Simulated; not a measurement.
LuTe:

```
CELL_PARAMETERS angstrom
0.00000 2.98050 2.98050
2.98050 0.00000 2.98050
2.98050 2.98050 0.00000
ATOMIC_POSITIONS crystal
Lu 0.00000 0.00000 0.00000
Te 0.50000 0.50000 0.50000
```

```yaml
Program: an electronic-structure code
Task: single point
Functional: PBE
Potentials_or_basis: built-in PAW
Cutoff: "420 eV (not typed: the program's choice for these potentials)"
k_mesh: 8 × 8 × 8
Occupations: fermi-dirac, width 0.05 eV
Spin: no spin polarisation
```

On this cell: pressure 3.1 GPa; largest force zero by symmetry; band gap on the k mesh none (metal or under the smearing width).

The same run follows on a disturbed copy (atoms moved at random, drawn with an rms of 0.05 Å):

```xyz
2
Lattice="0.0000 2.9805 2.9805 2.9805 0.0000 2.9805 2.9805 2.9805 0.0000" Properties=species:S:1:pos:R:3 pbc="T T T"
Lu    0.0281    0.0116   -0.0257
Te    3.0300    2.9860    2.9860
```

Question: What does the disturbed cell give?

Answer: The energy (extrapolated to zero smearing) moves by +2.4 meV/atom; pressure 3.2 GPa; largest force 0.249 eV/Å; band gap on the k mesh none (metal or under the smearing width).

Forces in eV/Å, atoms in the order of the input:
```
Lu   0.139 -0.039  0.203
Te  -0.139  0.039 -0.203
```

Stress tensor (GPa, compression positive):
```
 3.18  0.00 -0.02
 0.00  3.13  0.00
-0.02  0.00  3.25
```

Timing: of two timed runs behind this (PBE single point; inputs of 2 atoms), the shorter took 1.9 s of wall time and the longer 20 s, on 2 threads of Arm Neoverse V1. Launch command: `dft run input.yaml --threads 2 --pin off --max-ram 5120MiB --backend cpu --events-out ev --progress --plain --runs-dir out`. The hosts were shared with other jobs. The program was a development build.
